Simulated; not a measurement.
# VClO

Level of theory: DFT, PBE+U (U_eff = 3.2 eV on V 3d), scalar-relativistic, collinear spin; plane waves to 420 eV with PAW datasets, 6×6×2 k-mesh, Gaussian smearing of 0.05 eV. The datasets are the program's generated set soft_2.

```cif
data_structure
_symmetry_space_group_name_H-M 'P 1'
_symmetry_Int_Tables_number 1
_cell_length_a 3.3721
_cell_length_b 3.8093
_cell_length_c 9.1832
_cell_angle_alpha 90.000
_cell_angle_beta 90.000
_cell_angle_gamma 90.000
_cell_volume 117.96
loop_
_atom_site_label
_atom_site_type_symbol
_atom_site_fract_x
_atom_site_fract_y
_atom_site_fract_z
_atom_site_occupancy
V1 V 0.00000 0.50000 0.10179 1
V2 V 0.50000 0.00000 0.89821 1
Cl1 Cl 0.50000 0.50000 0.28879 1
Cl2 Cl 0.00000 0.00000 0.71121 1
O1 O 0.50000 0.50000 0.96283 1
O2 O 0.00000 0.00000 0.03717 1
```

The chain of runs began from a cell as deposited in COD, expanded in volume. The relaxation kept the space group but changed the cell's proportions, one axis by 9 % at equal volume, so the results may not describe the measured structure. The database's entry of this formula in the relaxed cell's space group, Pmmn, has axes of 3.300 × 3.780 × 7.910 Å and 16.45 Å³/atom (1975), the relaxed one 3.372 × 3.809 × 9.183 Å and 19.66.

The geometry is fixed. Moments are started on V in several ways. Signs follow the order of those atoms.

The starts:
- ferromagnetic
- no spin polarisation
- antiferromagnetic in the cell, signs +-

Problem. Which start ends lowest?

Solution. Lowest: ferromagnetic.

| start | largest typed moment (μB) | ΔE (meV/atom) | gap on the mesh (eV) | P (GPa) | final spin moments (μB) |
| --- | --- | --- | --- | --- | --- |
| ferromagnetic | 1.72* | 0.0 | 1.75 | 0.0 | V 1.56 |
| no spin polarisation | 0.00 | 537.6 | 0.74 | -2.0 | none |
| antiferromagnetic in the cell, signs +- | 2.00* | 3.4 | 1.78 | 0.0 | V 1.54, -1.54 |

A star marks runs that didn't start from the typed moments alone: they went on from the state of an earlier run.

The next distinct energy lies only 3.4 meV/atom above the lowest at one geometry; relaxing each state, or a finer mesh, could change the order.

The program noted a lower state or an instability beside: antiferromagnetic in the cell, signs +-. The lower rows of the table may be what it saw.

One antiparallel order alone stands against the parallel one, so the ranking is far from complete.

The atoms aren't at rest in: no spin polarisation (forces up to 1.33 eV/Å), so relaxing would lower that row.

The row without spin polarisation prices the pairing of the open shell's electrons, in one of several fillings that the shell can take under U, not a magnetic ordering energy.

Only orders that fit these small cells were tried, so the real crystal's order may be another.

With a Hubbard U or exact exchange the result depends on the state in which the open shell ends, and a lower one can't be excluded. Site moments are of spin, integrated over atomic spheres. The structure is built of weakly bound layers, and this functional has no dispersion term, so their spacing and all that hangs on it (volume, the soft elastic constants, low modes, dielectric constants) are poorly given.

The two spin-polarised solutions are nearly the same electronic state with different relative spin orientation. Their V moments of 1.56 and 1.54 μB fit high-spin V³⁺, d², with some spin density lying outside the atomic spheres or delocalised onto the ligands. The gap hardly changes between them, 1.75 against 1.78 eV, which suggests that it comes from on-site repulsion and ligand-field splitting within the d shell rather than from magnetic order. Forcing the two d electrons to pair forfeits Hund's exchange and adds Coulomb repulsion, hence the far higher energy of the unpolarised solution.

The ferromagnetic minimum disagrees with the antiferromagnetism known for VOCl at low temperature. The likely cause is the cell: both orders tried keep each V sublattice internally parallel, whereas the observed order reverses spins within a sublattice and needs a supercell. Antiferromagnetic exchange between translation-equivalent V neighbours therefore cannot lower the energy here, and the small difference of 3.4 meV/atom reflects only coupling between the two sublattices.

Cost: 5 of the runs behind this (inputs of 6 atoms) took 8.2 to 59 s of wall time each (median 16 s), on 4 threads of Arm Neoverse N1. Among them: PBE+U single point (3 runs), 8.2 to 16 s each; PBE+U fixed-volume relaxation, 38 s. Launch command: `dft run input.yaml --threads 4 --pin off --max-ram 7168MiB --backend cpu --events-out ev --progress --plain --runs-dir out`. This isn't a like-for-like benchmark. The hosts were shared with other jobs. The program was a development build.
